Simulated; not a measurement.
## Calculated field gradients at the nuclei for Lu₂Sn₂O₇

The cell is a computed structure from the Materials Project (it need not be an observed phase).

Space group Fd-3m:1 (No. 227); a = 10.2654 Å.

| site | Wyckoff | site symmetry | x | y | z |
| --- | --- | --- | --- | --- | --- |
| Lu | 16d | .-3m | 0.3750 | 0.3750 | 0.6250 |
| Sn | 16c | .-3m | 0.3750 | 0.3750 | 0.1250 |
| O9 | 8b | -43m | 0.2500 | 0.2500 | 0.7500 |
| O11 | 48f | 2.mm | 0.7500 | 0.5333 | 0.2500 |

One atom of each set is listed; the run and its k-mesh use a cell of 22 atoms with edges of 7.26, 7.26, 7.26 Å.

Computed with an electronic-structure code: DFT, r2SCAN, plane waves and PAW, scalar-relativistic, 500 eV cutoff, Γ-centred 4×4×4 k-points, Fermi–Dirac smearing 0.02 eV.

V_zz is the principal component of the electric field gradient with the largest magnitude, η = (V_xx − V_yy)/V_zz and C_Q = eQV_zz/h.

Lu-175: I = 7/2, Q = 3490 mb; ¹⁷O: I = 5/2, Q = -25.58 mb. Quadrupole moments are those of Pyykkö's year-2017 table.

Q: What field gradients does the calculation give at each kind of site?

A: 

```json
{"site": "Lu", "atoms": "4", "first shell": "8 O at 2.22–2.44 Å", "V_xx, V_yy, V_zz (10²¹ V/m²)": "10.00, 10.00, -20.0", "η": "0.00", "C_Q (MHz)": "-1688"}
{"site": "Sn", "atoms": "4", "first shell": "6 O at 2.04 Å", "V_xx, V_yy, V_zz (10²¹ V/m²)": "-5.75, -5.75, 11.49", "η": "0.00", "C_Q (MHz)": "–"}
{"site": "O9", "atoms": "2", "first shell": "4 Lu at 2.22 Å", "V_xx, V_yy, V_zz (10²¹ V/m²)": "0.00, 0.00, 0.00", "η": "–", "C_Q (MHz)": "0"}
{"site": "O11", "atoms": "12", "first shell": "2 Sn at 2.04 Å, 2 Lu at 2.44 Å", "V_xx, V_yy, V_zz (10²¹ V/m²)": "2.54, 2.70, -5.24", "η": "0.03", "C_Q (MHz)": "3.24"}
```

An axis of threefold or higher order runs through Lu and Sn, so V_zz lies along it and η is zero. O9 sits on a cubic site, where every gradient vanishes.

Sn has no stable isotope with a ground-state quadrupole moment in the table, so no C_Q is given.

Without spin–orbit coupling the gradients at and beside Lu can be off by some per cent, at some sites by more. With these PAW files V_zz is typically within 2 to 3 % of all-electron values, but misses above 10 % occur on Sn.

Run time: a run of the calculation behind this (22 atoms in its input) took 75 s (wall time) on one thread of Arm Neoverse V2. The command was `dft run input.yaml --threads 1 --pin off --max-ram 2560MiB --backend cpu --events-out ev --progress --plain --runs-dir out`. The host was shared with other jobs. The program was a development build.
